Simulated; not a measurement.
**YOF: strain energy, fitted**

YOF, P4/nmm, a = 3.811 Å, c = 5.421 Å. The structure is a Materials Project entry; whether it is the stable form wasn't checked. The program: PBEsol, PAW, 420 eV, Γ-centred 6×6×4 mesh on 6 atoms, Gaussian smearing 0.02 eV; no spin polarisation. Series: uniaxial strain along c, with a, b and atoms relaxed; x is the strain in per cent. y is the free energy over the unstrained cell, V0 = 13.122 Å³/atom.

```tsv
x (%)	y (meV/atom)
-3.0	8.70
-2.0	3.76
-1.0	0.92
0.0	0.00
1.0	0.92
2.0	?
3.0	8.11
```

Q: Fit y = c2 x² + c3 x³ to the other rows, turn c2 into a modulus, and predict the missing energy.

A: Least squares on the rows shown. y = 0.9324 x² − 0.01061 x³. In eV per unit strain² c2 is 9.324; this is Young's modulus along the axis (E = ½ Y V0 ε²): 2 × 9.324 × 160.2 / (13.122) = 228 GPa. At x = 2.0 the fit asked for gives 3.64 meV/atom. The run gave 3.63 meV/atom, so the fit is 0.01 meV/atom too high, within the rms miss on the fitted rows (0.03 meV/atom).

Timing: 14 of the runs behind this (inputs of 6 atoms) took 4 to 15 s of wall time each (median 4.9 s), on one thread of AMD EPYC 9R45 (Zen 5) or Intel Xeon at 2.7 GHz. The hosts were shared, and the program was a development build.
